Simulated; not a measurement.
# What a change of settings does to a run on MgRh

Structure from Materials Project entry mp-1172 (possibly hypothetical), not relaxed further.

First run: DFT, r2SCAN, all-electron PAW with datasets made for the crystal, scalar-relativistic.

Command: `dft run input.yaml --threads 1 --pin off --max-ram 2048MiB --backend cpu --events-out ev --progress --plain --runs-dir out` The run took 19 s on 1 thread of Arm Neoverse V1, on a shared host, peak memory 0.53 GiB.

```yaml
crystal:
  lattice:
    - [3.08685098, 0.0, 0.0]
    - [0.0, 3.08685098, 0.0]
    - [0.0, 0.0, 3.08685098]
  atoms:
    - { symbol: Mg, position: [0.0, 0.0, 0.0] }
    - { symbol: Rh, position: [0.5, 0.5, 0.5] }
kpoints:
  mp_grid: { grid: [12, 12, 12] }
scf:
  occupations: { method: fermi_dirac, width: 0.05 }
hamiltonian:
  xc: r2scan
  pseudopotentials: { kind: all_electron, datasets: crystal, nuclear_model: point }
output:
  forces: true
  stress: true
  eigenvalues: true
  efg: { contact_densities: true }
```

Result: converged; pressure 0.36 GPa; 11 SCF iterations.

Spin polarisation is left out, and whether a magnetic state lies lower isn't shown here.

The input is then changed:

```diff
@@ -10,5 +10,5 @@
   mp_grid: { grid: [12, 12, 12] }
 scf:
-  occupations: { method: fermi_dirac, width: 0.05 }
+  occupations: { method: methfessel_paxton, width: 0.15 }
 hamiltonian:
   xc: r2scan
```

Task: Predict the outcome of the changed run.

Result: It converged; energy at zero smearing -0.1 meV/atom from the first run; pressure 0.33 GPa; 11 SCF iterations.

The results part of its log:

```
SCF 1 converged in 11 iterations: F = -135663.204193 eV  dr2 = 9.43e-9
  Residual-converged pass: ⟨swp⟩=3.1  Hψ=3079  notcnv=0  max |occ|·‖R‖ = 5.2e-6 eV (tolerance 5.3e-6 eV)  dr2=9.23e-9  dr2_τ=1.11e-10  dr2_onsite=4.41e-8  max |Δocc| = 6.8e-10
  greatest PAW one-centre occupation: 1.007 electrons in one spin orbital (limit 2), on the Rh atom at site 1 (counted from 0), in its partial waves of l = 0
SCF converged after 11 iterations
Stability not checked: this state was not tested for a lower state beside it, because cold or Methfessel-Paxton smearing, or corrected tetrahedra, fill the levels in a way that the test cannot read (fill_not_monotonic; see scf.lower_state_search)
Free energy (F): -135663.204193 eV
Harris-Foulkes:  -135663.204193 eV  (|F-HF|=2.08e-8)
Internal energy: -135663.205771 eV  (E = F + TS)
E sigma→0 (E₀):  -135663.204587 eV
Entropy (-TS):   0.001578 eV (0.789 meV/atom)
Past the cutoff: the bands carry plane waves up to 2.50 times it, of which those up to 1.5 times it add -0.000950 eV an atom, each by itself; the spheres take 0.000953 eV an atom off the energy for waves past 2.50 times it
Past the cutoffs: a stress includes 0.0125 GPa for waves and charges beyond them, in addition to the slope of what the spheres take
In the spheres:  the bands' charges fall short by 1.4e-6 e at most (sound up to 1e-3)
Fermi energy:    14.798121 eV
--- Per-component energies (eV) ---
  The terms above E_closure are by the made datasets' own strengths, without shells solved beside the bands.
--- Forces (eV/Å), atoms counted from 1 ---
  atom   1  Mg    -0.00000000     0.00000000     0.00000000
  atom   2  Rh    -0.00000000     0.00000000    -0.00000000
  max |Σ_I F_I| component: 1.71e-29 eV/Å
--- Stress (GPa, compression-positive) ---
        0.327115       0.000000      -0.000000
        0.000000       0.327115       0.000000
        0.000000       0.000000       0.327115
  P = ⅓ Tr σ = 0.3271 GPa (3.271 kbar)
--- PAW observables at the nuclei: V_zz in 10²¹ V/m², potentials from the cell's mean, atoms counted from 1 ---
  atom   1  Mg V_zz =    +0.000000   η = 0.0000   by run symmetry: forbidden
            electrostatic potential = -1110.561811 V   contact ρ = 7813.973886 e/Å³
  atom   2  Rh V_zz =    -0.000000   η = 0.0000   by run symmetry: forbidden
            electrostatic potential = -7021.989209 V   contact ρ = 826248.352698 e/Å³
--- Band table (eV; the first three rows and the last of 84) ---
  k-point 0: bands = ["-64.7233", "-62.2421", "-31.8024", "-31.8024", "-31.8024", "-27.3510", "-27.3510", "-27.3510", "7.4472", "11.7447", "11.7447", "14.5071", "14.5071", "14.5071", "23.7712", "23.7712"]
  k-point 1: bands = ["-64.7228", "-62.2421", "-31.8093", "-31.8016", "-31.8016", "-27.3532", "-27.3511", "-27.3511", "7.5778", "11.7783", "11.8049", "14.4205", "14.4205", "14.5166", "22.8122", "23.9615"]
  k-point 2: bands = ["-64.7214", "-62.2419", "-31.8284", "-31.7995", "-31.7995", "-27.3591", "-27.3514", "-27.3514", "7.9590", "11.8723", "11.9668", "14.1957", "14.1957", "14.5427", "21.1227", "24.4906"]
  k-point 83: bands = ["-64.7019", "-62.2379", "-31.8842", "-31.8842", "-31.8842", "-27.3779", "-27.3779", "-27.3779", "11.4269", "11.4269", "11.4269", "15.6580", "15.6580", "19.6422", "19.6422", "19.6422"]
```
